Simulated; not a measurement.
LuSi2, DFT, PBEsol, all-electron LAPW, scalar-relativistic, run on 1 thread of Intel(R) Xeon(R) 6975P-C (Granite Rapids) on a shared host.

The geometry is COD entry 4344350, unchecked; take it as a test cell. The listed cell was then made from it by scaling, straining or moving an atom.

Command: `dft run input.yaml --threads 1 --pin off --max-ram 4096MiB --backend cpu --events-out ev --progress --plain --runs-dir out`

```yaml
crystal:
  lattice:
    - [3.7500020507, -0.0187500102, -0.0187500102]
    - [-1.8912390105, 3.2569720452, -0.0068629801]
    - [-0.02025, -0.02025, 4.05]
  atoms:
    - { symbol: Lu, position: [0.0, 0.0, 0.0] }
    - { symbol: Si, position: [0.3333333333, 0.6666666667, 0.5] }
    - { symbol: Si, position: [0.6666666667, 0.3333333333, 0.5] }
kpoints:
  mp_grid: { grid: [13, 13, 10] }
  band_path:
    path:
      - [0.0, 0.0, 0.0]
      - [0.0, 0.0, 0.5]
      - [-0.5, 0.5, 0.0]
      - [0.0, 0.0, 0.0]
      - [0.0, -0.5, 0.0]
      - [-0.5, 0.0, 0.5]
      - [0.0, 0.0, 0.0]
      - [-0.5, 0.0, 0.0]
      - [0.0, -0.5, 0.5]
    npoints: 5
scf:
  occupations: { method: fermi_dirac, width: 0.05 }
hamiltonian:
  xc: pbesol
  pseudopotentials: { kind: all_electron, lapw: { basis_error: 0.0005 } }
output:
  forces: true
  stress: true
  eigenvalues: true
```

(1) How large is the problem that the program sets up?

(2) About how long does it take, and how much memory does it use?

## Answers

(1) 846 irreducible k-points, 627 plane waves at Γ, 39 bands.

(2) 3.6 min of wall time for 10 SCF iterations, with a peak of 3.6 GiB. Times on shared machines scatter by tens of per cent.
